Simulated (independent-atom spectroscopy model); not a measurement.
Simulated characterisation of Eu₄Bi₂O

Density 8.291 g/cm³ (from a DFT-relaxed cell); formula mass 1040 g/mol; mass fractions Eu 58.3 %, Bi 40.1 %, O 1.5 %.

**X-ray optical constants.** With n = 1 − δ + iβ, δ and β are computed by summing Henke factors over the formula unit; they are rough near edges. The attenuation length counts photoabsorption alone, and no critical angle is given where β exceeds 0.3 δ.

```
hν (eV)          δ          β  attenuation length (μm)  critical angle (°)
   85.5  4.228e-02  3.844e-02                   0.0300                   –
  392.4  3.209e-03  2.245e-03                    0.112                   –
 1253.6  5.255e-04  4.408e-04                    0.179                   –
   1440  4.776e-04  2.791e-04                    0.245                   –
 2984.3  1.346e-04  4.377e-05                    0.755                   –
12398.4  8.828e-06  7.813e-07                     10.2               0.241
17479.3  4.521e-06  3.912e-07                     14.4               0.172
  27200  1.887e-06  7.813e-08                     46.4               0.111
```

The total electron density is 2.04 per Å³.

**Photon attenuation.** Computed as the mass-weighted sum of elemental attenuation coefficients from the Elam tables.

```
hν (keV)  μ/ρ (cm²/g)  half-value layer (mm)  photo (%)  coherent (%)  incoherent (%)
    2.44         1551               0.000539       99.4           0.6             0.0
    14.2        115.1                0.00727       97.5           2.5             0.1
      15        99.58                0.00840       97.2           2.7             0.1
      30        21.06                 0.0397       94.2           5.3             0.4
      40        9.921                 0.0843       91.5           7.5             1.0
      80        4.198                  0.199       91.6           5.9             2.5
   122.1        2.453                  0.341       90.9           4.9             4.2
     168        1.110                  0.753       85.1           6.1             8.8
     200       0.7331                   1.14       80.4           6.8            12.8
     356       0.2249                   3.72       57.2           7.6            35.2
```

**Electron mean free paths.** Calculated: TPP-2M for λ, Dirac partial waves of free atoms for elastic scattering, and the effective attenuation length L = λ(1 − 0.738 ω), ω being the single-scattering albedo. The TPP-2M gap parameter is set to 0, which shortens the paths if the solid is an insulator. Both formulas are extrapolated above 2 keV.

TPP-2M valence count per formula unit: 48; free-electron plasmon energy 17.8 eV.

```
energy (eV)  inelastic λ (nm)  elastic (nm)  transport (nm)  albedo  attenuation length (nm)
        200             0.686         0.438            2.31   0.229                    0.570
        700              1.53         0.858            3.71   0.292                     1.20
       1200              2.28          1.13            6.02   0.275                     1.82
       1330              2.46          1.19            6.67   0.270                     1.97
       1400              2.56          1.22            7.03   0.267                     2.06
       2730              4.34          1.74            15.2   0.222                     3.63
       8000              10.5          3.20            65.1   0.139                     9.44
      10000              12.7          3.65            89.1   0.125                     11.5
```
